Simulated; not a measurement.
The system is BaZn2As2.

```xyz
5
Lattice="-2.0538 2.0538 6.8110 2.0538 -2.0538 6.8110 2.0538 2.0538 -6.8110" Properties=species:S:1:pos:R:3 pbc="T T T"
Ba    0.0000    0.0000    0.0000
As    0.0000    0.0000    4.9228
As    0.0000    0.0000    8.6991
Zn    2.0538    0.0000    3.4055
Zn    0.0000    2.0538    3.4055
```

The cell is a database's computed one.

- Program: an electronic-structure code
- Task: relaxation of cell and atoms
- Functional: LDA
- Potentials or basis: built-in PAW
- Cutoff: 420 eV (not typed: the program's choice for these potentials)
- k mesh: 9 × 9 × 9
- Occupations: fermi-dirac, width 0.05 eV
- Spin: no spin polarisation

At the start: volume 22.98 Å³/atom.

Q: How do energy, volume and symmetry change on relaxing?

A: It ends after 7 steps and the volume is 21.37 Å³/atom (-7.0 %); space group I4/mmm (No. 139, to 0.05 Å).

Step by step:
| step | energy change (eV) | largest force (eV/Å) | volume (Å³) |
| --- | --- | --- | --- |
| 1 | 0.0000 | 0.0301 | 114.92 |
| 2 | -0.0919 | 0.2732 | 105.80 |
| 3 | -0.1015 | 0.0703 | 106.94 |
| 4 | -0.1021 | 0.0014 | 106.90 |
| 5 | -0.1007 | 0.0008 | 106.90 |
| 6 | -0.1007 | 0.0006 | 106.85 |
| 7 | -0.1007 | 0.0006 | 106.85 |

Final structure:
```xyz
5
Lattice="-2.0148 2.0148 6.5801 2.0148 -2.0148 6.5801 2.0148 2.0148 -6.5801" Properties=species:S:1:pos:R:3 pbc="T T T"
Ba    0.0000    0.0000    0.0000
As    0.0000    0.0000    4.8037
As    0.0000    0.0000    8.3566
Zn    2.0148    0.0000    3.2901
Zn    0.0000    2.0148    3.2901
```

Caveat: the plane-wave basis is chosen anew once the cell has moved, so the energies of steps on either side of that aren't comparable; the PAW data sets come from PBE, with cores solved anew for the run's functional, which leaves a small shift of forces and pressure.

Cost: the LDA cell relaxation behind this (5 atoms in its input) took 94 s on 2 threads of Arm Neoverse V1, with a peak memory of 0.59 GiB. Command: `dft run input.yaml --threads 2 --pin off --max-ram 5632MiB --backend cpu --events-out ev --progress --plain --runs-dir out`. The host was shared with other jobs. The program was a development build.
